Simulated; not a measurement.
This script for band-curvature effective masses by finite differences of C, space group Fd-3m with the program, Python API holds a mistake.

The script, `c.py`:
```python
"""Effective masses of C by finite differences."""

import logging
import sys

import dft as az
import numpy as np

logging.basicConfig(stream=sys.stdout, format="%(name)s: %(message)s")
logger = logging.getLogger("dft_job")
logger.setLevel(logging.INFO)


def main() -> None:
    vectors = np.array([
        [0.0, 1.78337, 1.78337],
        [1.78337, 0.0, 1.78337],
        [1.78337, 1.78337, 0.0],
    ])
    xtal = (
        az.Lattice.of(vectors)
        .atom("C", (0.0, 0.0, 0.0))
        .atom("C", (0.25, 0.25, 0.25))
    )

    setup = xtal.calculation()
    setup = setup.functional("PBE")
    setup = setup.kpoints(10, 10, 10)
    setup = setup.basis(38 * az.Ry)
    setup = setup.correlation("mp2")
    setup = setup.occupations("fixed")
    # step 1: where the edges lie on the mesh
    out = setup.band_table().run(threads=1)
    rep = out.report
    levels = np.array(rep["eigenvalues_ev"])
    filled = round(rep["n_electrons"] / 2)
    edges = {"top filled band": (filled - 1, levels[:, filled - 1].argmax()), "lowest empty band": (filled, levels[:, filled].argmin())}
    gap = levels[:, filled].min() - levels[:, filled - 1].max()
    logger.info(f"gap on the mesh {gap:.3f} eV")
    if gap <= 0.05:
        logger.info("no gap: band-edge masses have no meaning here")
        edges = {}
    reciprocal = 2 * np.pi * np.linalg.inv(out.lattice.cell_ang).T
    step = 0.006  # 1/A

    # second differences give the curvature tensor; masses are hbar^2/m_e = 7.61996 eV A^2 over its eigenvalues
    # a slope that is not zero means that the extremum lies off this mesh point
    pairs = [(0, 1), (0, 2), (1, 2)]
    moves = [sign * axis for axis in np.eye(3) for sign in (-1, 1)]
    moves += [s1 * np.eye(3)[i] + s2 * np.eye(3)[j] for i, j in pairs for s1 in (1, -1) for s2 in (1, -1)]
    for name, (band, index) in edges.items():
        together = int(np.sum(np.abs(levels[index] - levels[index, band]) < 2e-3))
        print(name, "at k =", np.round(rep["kpoints_frac"][index], 4), f"E = {levels[index, band]:.4f} eV, degeneracy {together}")
        centre = np.array(rep["kpoints_frac"][index]) @ reciprocal
        points = [centre] + [centre + step * move for move in moves]
        table = setup.band_structure(points, intervals=1, cartesian=True).run(threads=1).band_structure().channels[0].eigenvalues_ev
        if together > 1:
            level = np.flatnonzero(np.abs(levels[index] - levels[index, band]) < 2e-3)
            along = (table[1, level] + table[2, level] - 2 * table[0, level]) / step ** 2
            print("  degenerate level, no single mass tensor; masses of its branches along x:", np.round(7.61996 / along, 3), "m_e")
            continue
        e = table[:, band]
        hessian = np.diag((e[1:7:2] + e[2:7:2] - 2 * e[0]) / step ** 2)
        for (i, j), (pp, pm, mp, mm) in zip(pairs, e[7:].reshape(3, 4)):
            hessian[i, j] = hessian[j, i] = (pp - pm - mp + mm) / (4 * step ** 2)
        curvatures, axes = np.linalg.eigh(hessian)
        slope = (e[2:7:2] - e[1:7:2]) / (2 * step)
        print("  slope (eV A):", np.round(slope, 3) + 0.0, "" if np.abs(slope).max() < 0.05 else "- no extremum here, so these are local curvatures and no band-edge masses")
        for curvature, axis in zip(curvatures, axes.T):
            print(f"  principal mass {7.61996 / curvature:8.3f} m_e along", np.round(axis, 2) + 0.0)


if __name__ == "__main__":
    main()
```

```console
$ python c.py
Traceback (most recent call last):
  File "c.py", line 74, in <module>
    main()
    ~~~~^^
  File "c.py", line 33, in main
    out = setup.band_table().run(threads=1)
  ...
dft.RefusalError: invalid value for `correlation`: it needs basis.gaussian or hamiltonian.integrals
```
(Library frames cut from the traceback.)

Why does it end like this?

The fault: a wavefunction method is asked of a plane-wave crystal. The change:

The script, `c.py`:
```python
"""Effective masses of C by finite differences."""

import logging
import sys

import dft as az
import numpy as np

logging.basicConfig(stream=sys.stdout, format="%(name)s: %(message)s")
logger = logging.getLogger("dft_job")
logger.setLevel(logging.INFO)


def main() -> None:
    vectors = np.array([
        [0.0, 1.78337, 1.78337],
        [1.78337, 0.0, 1.78337],
        [1.78337, 1.78337, 0.0],
    ])
    xtal = (
        az.Lattice.of(vectors)
        .atom("C", (0.0, 0.0, 0.0))
        .atom("C", (0.25, 0.25, 0.25))
    )

    setup = xtal.calculation()
    setup = setup.functional("PBE")
    setup = setup.kpoints(10, 10, 10)
    setup = setup.basis(38 * az.Ry)
    setup = setup.occupations("fixed")
    # step 1: where the edges lie on the mesh
    out = setup.band_table().run(threads=1)
    rep = out.report
    levels = np.array(rep["eigenvalues_ev"])
    filled = round(rep["n_electrons"] / 2)
    edges = {"top filled band": (filled - 1, levels[:, filled - 1].argmax()), "lowest empty band": (filled, levels[:, filled].argmin())}
    gap = levels[:, filled].min() - levels[:, filled - 1].max()
    logger.info(f"gap on the mesh {gap:.3f} eV")
    if gap <= 0.05:
        logger.info("no gap: band-edge masses have no meaning here")
        edges = {}
    reciprocal = 2 * np.pi * np.linalg.inv(out.lattice.cell_ang).T
    step = 0.006  # 1/A

    # second differences give the curvature tensor; masses are hbar^2/m_e = 7.61996 eV A^2 over its eigenvalues
    # a slope that is not zero means that the extremum lies off this mesh point
    pairs = [(0, 1), (0, 2), (1, 2)]
    moves = [sign * axis for axis in np.eye(3) for sign in (-1, 1)]
    moves += [s1 * np.eye(3)[i] + s2 * np.eye(3)[j] for i, j in pairs for s1 in (1, -1) for s2 in (1, -1)]
    for name, (band, index) in edges.items():
        together = int(np.sum(np.abs(levels[index] - levels[index, band]) < 2e-3))
        print(name, "at k =", np.round(rep["kpoints_frac"][index], 4), f"E = {levels[index, band]:.4f} eV, degeneracy {together}")
        centre = np.array(rep["kpoints_frac"][index]) @ reciprocal
        points = [centre] + [centre + step * move for move in moves]
        table = setup.band_structure(points, intervals=1, cartesian=True).run(threads=1).band_structure().channels[0].eigenvalues_ev
        if together > 1:
            level = np.flatnonzero(np.abs(levels[index] - levels[index, band]) < 2e-3)
            along = (table[1, level] + table[2, level] - 2 * table[0, level]) / step ** 2
            print("  degenerate level, no single mass tensor; masses of its branches along x:", np.round(7.61996 / along, 3), "m_e")
            continue
        e = table[:, band]
        hessian = np.diag((e[1:7:2] + e[2:7:2] - 2 * e[0]) / step ** 2)
        for (i, j), (pp, pm, mp, mm) in zip(pairs, e[7:].reshape(3, 4)):
            hessian[i, j] = hessian[j, i] = (pp - pm - mp + mm) / (4 * step ** 2)
        curvatures, axes = np.linalg.eigh(hessian)
        slope = (e[2:7:2] - e[1:7:2]) / (2 * step)
        print("  slope (eV A):", np.round(slope, 3) + 0.0, "" if np.abs(slope).max() < 0.05 else "- no extremum here, so these are local curvatures and no band-edge masses")
        for curvature, axis in zip(curvatures, axes.T):
            print(f"  principal mass {7.61996 / curvature:8.3f} m_e along", np.round(axis, 2) + 0.0)


if __name__ == "__main__":
    main()
```

With that change:

```console
$ python c.py
dft_job: gap on the mesh 4.180 eV
top filled band at k = [0. 0. 0.] E = 13.3133 eV, degeneracy 3
  degenerate level, no single mass tensor; masses of its branches along x: [-0.295 -0.295 -0.514] m_e
lowest empty band at k = [0.  0.4 0.4] E = 17.4935 eV, degeneracy 1
  slope (eV A): [0.649 0.    0.   ] - no extremum here, so these are local curvatures and no band-edge masses
  principal mass    1.446 m_e along [1. 0. 0.]
  principal mass    0.292 m_e along [0.   0.98 0.19]
  principal mass    0.292 m_e along [ 0.   -0.19  0.98]
```

Notes:
- Semilocal gaps usually lie well under measured ones.
- Gaps and levels are Kohn-Sham values on a finite set of k-points.
- The masses are finite-difference curvatures at extrema found on a coarse mesh, which needn't be the true band edges; a step that is long against the gap makes them too heavy. Negative values are curvatures of valence bands (the hole mass is their size). Spin-orbit coupling is left out, and light masses scale with the Kohn-Sham gap.
- Run time: 3.2 s on 1 thread of Intel(R) Xeon(R) Processor @ 2.30GHz, on a shared host, peak memory 0.45 GiB.
